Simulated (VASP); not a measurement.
# ZrSiS (P4/nmm) in VASP: single point with PBE

Aim: the single point of ZrSiS with PBE.

Program: VASP 6.6.1. These are calculated values, not measurements. Logs are shortened: lines on timing, memory, paths and dates and some standing lists are left out, and cuts for length are marked.

## 1. The crystal as given

It takes space group P4/nmm (No. 129, tetragonal). The conventional cell has a = 3.552 Å, b = 3.552 Å, c = 8.145 Å, α = 90.00°, β = 90.00°, γ = 90.00°. Zr (site symmetry 4mm) is surrounded by 5 S at 2.66 to 2.87 Å and 4 Si at 2.82 Å. Si (site symmetry -4m2) is surrounded by 4 Si at 2.51 Å and 4 Zr at 2.82 Å. S (site symmetry 4mm) is surrounded by 5 Zr at 2.66 to 2.87 Å.

## 2. Single point, PBE

The input, INCAR:

```
ALGO = Fast
EDIFF = 1E-6
ENCUT = 520
GGA = PE
ISIF = 2
ISMEAR = 0
LASPH = T
LCHARG = F
LREAL = F
LWAVE = F
NBANDS = 31
NELM = 100
PREC = Accurate
SIGMA = 0.1
```

The input, KPOINTS:

```
k-points
0
Gamma
  10 10 6
```

The input, POSCAR:

```
ZrSiS
1.0
    3.5522409065      0.0000000000      0.0000000000
    0.0000000000      3.5522409065      0.0000000000
    0.0000000000      0.0000000000      8.1448552475
Zr Si S
2 2 2
Direct
    0.0000000000      0.5000000000      0.2689727717
    0.5000000000      0.0000000000      0.7310272283
    0.0000000000      0.0000000000      0.0000000000
    0.5000000000      0.5000000000      0.0000000000
    0.0000000000      0.5000000000      0.6218853821
    0.5000000000      0.0000000000      0.3781146179
```

Potentials or basis: VASP PAW PBE potentials, release 64 (Zr_sv, Si, S).

Launch:

```sh
$ cat potpaw_PBE.64/Zr_sv/POTCAR potpaw_PBE.64/Si/POTCAR potpaw_PBE.64/S/POTCAR > POTCAR
$ mpirun -np 1 vasp_std > vasp.out
```

OUTCAR:

```text
EDIFF = 1E-6
   ENCUT = 520
   GGA = PE
   ISIF = 2
   ISMEAR = 0
   LASPH = T
   LREAL = F
   NELM = 100
   PREC = Accurate

 ion  position               nearest neighbor table
   1  0.000  0.500  0.269-   6 2.66   6 2.66   6 2.66   6 2.66   4 2.82   4 2.82   3 2.82   3 2.82
                             5 2.87
   2  0.500  0.000  0.731-   5 2.66   5 2.66   5 2.66   5 2.66   4 2.82   3 2.82   3 2.82   4 2.82
                             6 2.87
   3  0.000  0.000  0.000-   4 2.51   4 2.51   4 2.51   4 2.51   2 2.82   2 2.82   1 2.82   1 2.82

   4  0.500  0.500  0.000-   3 2.51   3 2.51   3 2.51   3 2.51   2 2.82   1 2.82   1 2.82   2 2.82

   5  0.000  0.500  0.622-   2 2.66   2 2.66   2 2.66   2 2.66   1 2.87
   6  0.500  0.000  0.378-   1 2.66   1 2.66   1 2.66   1 2.66   2 2.87

  LATTYP: Found a simple tetragonal cell.
 ALAT       =     3.5522409065
 C/A-ratio  =     2.2928780626

  Lattice vectors:

 A1 = (   3.5522409065,   0.0000000000,   0.0000000000)
 A2 = (   0.0000000000,   3.5522409065,   0.0000000000)
 A3 = (   0.0000000000,   0.0000000000,   8.1448552475)

Analysis of symmetry for initial positions (statically):
=====================================================================
 Subroutine PRICEL returns:
 Original cell was already a primitive cell.

 Routine SETGRP: Setting up the symmetry group for a
 simple tetragonal supercell.

 Subroutine GETGRP returns: Found 16 space group operations
 (whereof  8 operations were pure point group operations)
 out of a pool of 16 trial point group operations.

The static configuration has the point symmetry D_2d.
 The point group associated with its full space group is D_4h.

Analysis of symmetry for dynamics (positions and initial velocities):
=====================================================================
 Subroutine PRICEL returns:
 Original cell was already a primitive cell.

 Routine SETGRP: Setting up the symmetry group for a
 simple tetragonal supercell.

 Subroutine GETGRP returns: Found 16 space group operations
 (whereof  8 operations were pure point group operations)
 out of a pool of 16 trial point group operations.

The dynamic configuration has the point symmetry D_2d.
 The point group associated with its full space group is D_4h.

 Subroutine INISYM returns: Found 16 space group operations
 (whereof  8 operations are pure point group operations),
 and found     1 'primitive' translations

----------------------------------------------------------------------------------------

                                     Primitive cell

  volume of cell :     102.7752

  direct lattice vectors                    reciprocal lattice vectors
     3.552240906  0.000000000  0.000000000     0.281512439  0.000000000  0.000000000
     0.000000000  3.552240906  0.000000000     0.000000000  0.281512439  0.000000000
     0.000000000  0.000000000  8.144855248     0.000000000  0.000000000  0.122776890

  length of vectors
     3.552240906  3.552240906  8.144855248     0.281512439  0.281512439  0.122776890

  position of ions in fractional coordinates (direct lattice)
     0.000000000  0.500000000  0.268972772
     0.500000000  0.000000000  0.731027228
     0.000000000  0.000000000  0.000000000
     0.500000000  0.500000000  0.000000000
     0.000000000  0.500000000  0.621885382
     0.500000000  0.000000000  0.378114618

  ion indices of the primitive-cell ions
   primitive index   ion index
                 1           1
                 2           2
                 3           3
                 4           4
                 5           5
                 6           6

----------------------------------------------------------------------------------------

 KPOINTS: k-points

Automatic generation of k-mesh.
 Grid dimensions read from file:
 generate k-points for:   10   10    6

 Generating k-lattice:

  Cartesian coordinates                     Fractional coordinates (reciprocal lattice)
     0.028151244  0.000000000  0.000000000     0.100000000  0.000000000  0.000000000
     0.000000000  0.028151244  0.000000000     0.000000000  0.100000000  0.000000000
     0.000000000  0.000000000  0.020462815     0.000000000  0.000000000  0.166666667

  Length of vectors
     0.028151244  0.028151244  0.020462815

  Shift w.r.t. Gamma in fractional coordinates (k-lattice)
     0.000000000  0.000000000  0.000000000

 Subroutine IBZKPT returns following result:
 ===========================================

 Found     84 irreducible k-points:

 Following reciprocal coordinates:
            Coordinates               Weight
  0.000000  0.000000  0.000000      1.000000
  0.100000  0.000000  0.000000      4.000000
  0.200000  0.000000  0.000000      4.000000
  0.300000  0.000000  0.000000      4.000000
  0.400000  0.000000  0.000000      4.000000
  0.500000  0.000000  0.000000      2.000000
[... 16 lines left out ...]
  0.100000  0.000000  0.166667      8.000000
  0.200000  0.000000  0.166667      8.000000
 [... further k-points ...]
   k-points           NKPTS =     84   k-points in BZ     NKDIM =     84   number of bands    NBANDS=     31
   number of dos      NEDOS =    301   number of ions     NIONS =      6
   total plane-waves  NPLWV =  50176
   dimension x,y,z NGX =    28 NGY =   28 NGZ =   64
   dimension x,y,z NGXF=    56 NGYF=   56 NGZF=  128
   ions per type =               2   2   2
   NGX,Y,Z   is equivalent  to a cutoff of  13.10, 13.10, 13.06 a.u.
   NGXF,Y,Z  is equivalent  to a cutoff of  26.21, 26.21, 26.13 a.u.
 SYSTEM =  unknown system
   PREC   = accura    normal or accurate (medium, high low for compatibility)
   ISTART =      0    job   : 0-new  1-cont  2-samecut
   ICHARG =      2    charge: 1-file 2-atom 10-const
   ISPIN  =      1    spin polarized calculation?
   LNONCOLLINEAR =      F non collinear calculations
   LSORBIT =      F    spin-orbit coupling
   LASPH  =      T    aspherical Exc in radial PAW
   ENCUT  =  520.0 eV  38.22 Ry    6.18 a.u.   6.60  6.60 15.14*2*pi/ulx,y,z
   NELM   =    100;   NELMIN=  2; NELMDL= -5     # of ELM steps
   EDIFF  = 0.1E-05   stopping-criterion for ELM
   LREAL  =      F    real-space projection
   EDIFFG = 0.1E-04   stopping-criterion for IOM
   NSW    =      0    number of steps for IOM
   IBRION =     -1    ionic relax: 0-MD 1-quasi-New 2-CG
   NFREE  =      0    steps in history (QN), initial steepest desc. (CG)
   ISIF   =      2    stress and relaxation
   ISYM   =      2    0-nonsym 1-usesym 2-fastsym
   POTIM  = 0.5000    time-step for ionic-motion
   TEBEG  =    0.0;   TEEND  =   0.0 temperature during run
   PSTRESS=    0.0 pullay stress
   NELECT =      44.0000    total number of electrons
   NUPDOWN=      -1.0000    fix difference up-down
   EMIN   =  10.00;   EMAX   =-10.00  energy-range for DOS
   EFERMI =   0.00;   METHOD = LEGACY
   ISMEAR =     0;   SIGMA  =   0.10  broadening in eV -4-tet -1-fermi 0-gaus
   EFERMI_NEDOS =   21; number of points for ismear=-14 and -15
   IALGO  =     68    algorithm
   IMIX   =      4    mixing-type and parameters
     AMIX     =   0.40;   BMIX     =  1.00
     AMIX_MAG =   1.60;   BMIX_MAG =  1.00
  volume/ion in A,a.u.               =      17.13       115.59
  Fermi-wavevector in a.u.,A,eV,Ry     =   1.233852  2.331642 20.713376  1.522390
  Thomas-Fermi vector in A             =   2.368565
   LORBIT       =      0    0 simple, 1 ext, 2 COOP (PROOUT), +10 PAW based schemes
   GGA     = PE    functional components
   LHFCALC =     F    Hartree Fock is set to
   AEXX    =    0.0000 exact exchange contribution
   IVDW    =     0    specifies the selected vdW correction
   LEPSILON=     F    determine dielectric tensor
   LRPA    =     F    only Hartree local field effects (RPA)
 non-spin polarized calculation
 RMM-DIIS sequential band-by-band and
 Gauss-broadening in eV      SIGMA  =   0.10
  energy-cutoff  :      520.00
  volume of cell :      102.78
 maximum number of plane-waves:      2794
 NGX is ok and might be reduce to    28
   NGX = 13   NGY = 13   NGZ = 31

 number of electron      43.9999998 magnetization

 Free energy of the ion-electron system (eV)
  ---------------------------------------------------
  ext. energy  EPLUGINS =         0.00000000
  ---------------------------------------------------
  free energy    TOTEN  =       -43.49209542 eV

  energy without entropy =      -43.48554280  energy(sigma->0) =      -43.48881911

 E-fermi :   9.7561     XC(G=0): -11.1924

 val. band max:        9.7477496074   @ k =   0.3000   0.1000   0.0000
 cond. band min:       9.7952921231   @ k =   0.2000   0.2000   0.1667
 fundamental gap:      0.0475425157
 Fermi energy:         9.7561488184

 k-point     1 :       0.0000    0.0000    0.0000
  band No.  band energies     occupation
      1     -39.8350      2.00000
      2     -39.8337      2.00000
      3     -17.9435      2.00000
      4     -17.8915      2.00000
      5     -17.8101      2.00000
      6     -17.8101      2.00000
[... 23 lines left out ...]
     30      13.6263      0.00000
     31      13.6821      0.00000

 k-point     2 :       0.1000    0.0000    0.0000
  band No.  band energies     occupation
      1     -39.8336      2.00000
      2     -39.8323      2.00000
      3     -17.9394      2.00000
      4     -17.8896      2.00000
      5     -17.8342      2.00000
      6     -17.8293      2.00000
[... 23 lines left out ...]
     30      13.0321      0.00000
     31      13.9147      0.00000

 k-point     3 :       0.2000    0.0000    0.0000
  band No.  band energies     occupation
      1     -39.8299      2.00000
      2     -39.8288      2.00000
      3     -17.9303      2.00000
      4     -17.8967      2.00000
      5     -17.8899      2.00000
      6     -17.8850      2.00000
[... 23 lines left out ...]
     30      13.0449      0.00000
     31      14.4307      0.00000

 k-point     4 :       0.3000    0.0000    0.0000
  band No.  band energies     occupation
      1     -39.8253      2.00000
      2     -39.8245      2.00000
      3     -17.9730      2.00000
      4     -17.9727      2.00000
      5     -17.9083      2.00000
      6     -17.8805      2.00000
[... 23 lines left out ...]
     30      12.9047      0.00000
     31      13.7266      0.00000

 k-point     5 :       0.4000    0.0000    0.0000
  band No.  band energies     occupation
      1     -39.8214      2.00000
      2     -39.8210      2.00000
      3     -18.0332      2.00000
      4     -18.0330      2.00000
      5     -17.8944      2.00000
      6     -17.8792      2.00000
[... 23 lines left out ...]
     30      13.2811      0.00000
     31      13.4652      0.00000
[... 542 lines left out ...]
     30      13.0456      0.00000
     31      14.2574      0.00000

 k-point    22 :       0.0000    0.0000    0.1667
  band No.  band energies     occupation
      1     -39.8350      2.00000
      2     -39.8337      2.00000
      3     -17.9407      2.00000
      4     -17.8944      2.00000
      5     -17.8099      2.00000
      6     -17.8099      2.00000
[... 23 lines left out ...]
     30      13.5449      0.00000
     31      13.6845      0.00000

 k-point    23 :       0.1000    0.0000    0.1667
  band No.  band energies     occupation
      1     -39.8336      2.00000
      2     -39.8324      2.00000
      3     -17.9368      2.00000
      4     -17.8924      2.00000
      5     -17.8340      2.00000
      6     -17.8293      2.00000
[... 23 lines left out ...]
     30      13.2358      0.00000
     31      13.9616      0.00000

 k-point    24 :       0.2000    0.0000    0.1667
  band No.  band energies     occupation
      1     -39.8299      2.00000
      2     -39.8288      2.00000
      3     -17.9287      2.00000
      4     -17.8965      2.00000
      5     -17.8917      2.00000
      6     -17.8850      2.00000
[... 23 lines left out ...]
     30      13.1801      0.00000
     31      14.7153      0.00000

 [... further k-points ...]

------------------------ aborting loop because EDIFF is reached ----------------------------------------

  FORCE on cell =-STRESS in cart. coord.  units (eV):
  Direction    XX          YY          ZZ          XY          YZ          ZX
  --------------------------------------------------------------------------------------
  -------------------------------------------------------------------------------------
  Total       -0.0256489     -0.0256489      0.0249885      0.0000000      0.0000000     -0.0000000
  in kB       -0.3998446     -0.3998446      0.3895498      0.0000000      0.0000000     -0.0000000
  external PRESSURE =      -0.1367131 kB  Pullay stress =       0.0000000 kB

 VOLUME and BASIS-vectors are now :
 -----------------------------------------------------------------------------
  energy-cutoff  :      520.00
  volume of cell :      102.78
      direct lattice vectors                 reciprocal lattice vectors
     3.552240906  0.000000000  0.000000000     0.281512439  0.000000000  0.000000000
     0.000000000  3.552240906  0.000000000     0.000000000  0.281512439  0.000000000
     0.000000000  0.000000000  8.144855248     0.000000000  0.000000000  0.122776890

 POSITION                                       TOTAL-FORCE (eV/Angst)
 -----------------------------------------------------------------------------------
      0.00000      1.77612      2.19074         0.000000      0.000000     -0.006340
      1.77612      0.00000      5.95411        -0.000000      0.000000      0.006340
      0.00000      0.00000      0.00000         0.000000      0.000000      0.000000
      1.77612      1.77612      0.00000        -0.000000      0.000000      0.000000
      0.00000      1.77612      5.06517         0.000000      0.000000      0.002230
      1.77612      0.00000      3.07969         0.000000      0.000000     -0.002230
 -----------------------------------------------------------------------------------
    total drift:                                0.000000      0.000000     -0.000000

  FREE ENERGIE OF THE ION-ELECTRON SYSTEM (eV)
  ---------------------------------------------------
  free  energy   TOTEN  =       -43.4920954188 eV

  energy  without entropy=      -43.4855427983  energy(sigma->0) =      -43.48881911
```

Run time: 7.3 min. Hardware: 1 thread of Intel Xeon Platinum 8259CL at 2.50GHz (Skylake/Cascade Lake), shared host; peak memory 0.37 GiB.

Results:

```yaml
Free_energy: -43.4921 eV
Pressure: 0.0 GPa
Largest_force: 0.006 eV/Å
Band_gap_on_the_k_mesh: none (metal or under the smearing width)
```

Forces on the atoms (eV/Å):
```
Zr   0.000  0.000 -0.006
Zr   0.000  0.000  0.006
Si   0.000  0.000  0.000
Si   0.000  0.000  0.000
S    0.000  0.000  0.002
S    0.000  0.000 -0.002
```

Stress tensor (GPa, compression positive):
```
-0.04  0.00  0.00
 0.00 -0.04  0.00
 0.00  0.00  0.04
```

Levels at points of the mesh, in eV from the Fermi level:
| k point | band 20 | band 21 | band 22 | band 23 | band 24 | band 25 |
| --- | --- | --- | --- | --- | --- | --- |
| (0.00, 0.00, 0.00) | -2.25 | -2.25 | -1.38 | 0.17 | 0.68 | 1.19 |
| (0.50, 0.00, 0.00) | -2.01 | -0.69 | -0.69 | 0.58 | 0.58 | 2.12 |
| (0.50, 0.50, 0.00) | -3.93 | -2.27 | -2.27 | 2.74 | 2.76 | 2.87 |
| (0.00, 0.00, 0.50) | -2.54 | -2.17 | -2.17 | 1.08 | 1.10 | 1.29 |
| (0.50, 0.00, 0.50) | -2.07 | -0.48 | -0.48 | 0.63 | 0.63 | 1.74 |
| (0.50, 0.50, 0.50) | -3.74 | -2.26 | -2.26 | 1.09 | 1.09 | 2.89 |
